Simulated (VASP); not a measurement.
PbI2 under changes of volume

One of the cells (42.624 Å³/atom); the others are scaled copies at fixed shape and fractional positions:

```
CELL_PARAMETERS angstrom
4.58517 0.00000 0.00000
-2.29258 3.97087 0.00000
0.00000 0.00000 7.02321
ATOMIC_POSITIONS crystal
Pb 0.00000 0.00000 0.00000
I 0.66667 0.33333 0.73500
I 0.33333 0.66667 0.26500
```

| Item | Value |
| --- | --- |
| Program | VASP 6.6.1 |
| Functional | PBE |
| Potentials or basis | VASP PAW PBE potentials, release 64 (Pb_d, I) |
| Cutoff | 520 eV |
| k mesh | 7 × 7 × 4 |
| Occupations | fermi-dirac, width 0.05 eV |
| Spin | no spin polarisation |

```tsv
volume (Å³/atom)	energy over the lowest point (meV/atom)	pressure (GPa)	gap on the mesh (eV)	largest force (eV/Å)
39.281	60.61	4.0	2.15	0.518
40.117	41.63	3.2	2.17	0.394
40.953	26.72	2.5	2.20	0.278
42.624	?	?	?	?
43.460	2.40	0.7	2.25	0.019
44.296	0.00	0.2	2.26	0.103
```

Problem. What does the run at 42.624 Å³/atom give?

Solution. Energy over the lowest point 7.44 meV/atom; pressure 1.2 GPa; gap on the mesh 2.23 eV; largest force 0.073 eV/Å.

Worked out: A Birch-Murnaghan fit of order 3 (a polynomial in V^(-2/3)) to the other rows has its minimum at 44.72 Å³/atom, just outside them, with B0 = V·E''(V) = 23 GPa and B' = 4.6 at fixed shape and positions, which overstates the stiffness. It gives 7.46 meV/atom at 42.624 Å³/atom, against the run's 7.44, and -dE/dV = 1.2 GPa, against 1.2. A parabola through the other rows of the gap, of slope 0.799 eV per unit of ln V (its deformation potential) there, gives 2.23 eV, against the run's 2.23.

Energies are extrapolated to zero smearing.

Caveats: spin-orbit coupling is left out, which as a rule narrows the gap of such compounds by several tenths of an eV; an odd mesh through Γ misses points on the zone boundary, where band edges often lie; this functional lacks dispersion, which binds the layers, so the pressure and a relaxed spacing across them are unreliable.

Timing: 6 timed runs behind this (PBE equation of state; inputs of 3 atoms) took 47 to 51 s of wall time each (median 47 s), on one MPI rank of Intel Xeon Platinum 8559C (Emerald Rapids). Launch command: `mpirun -np 1 vasp_std > vasp.out`. The hosts were shared, so the times are rough.
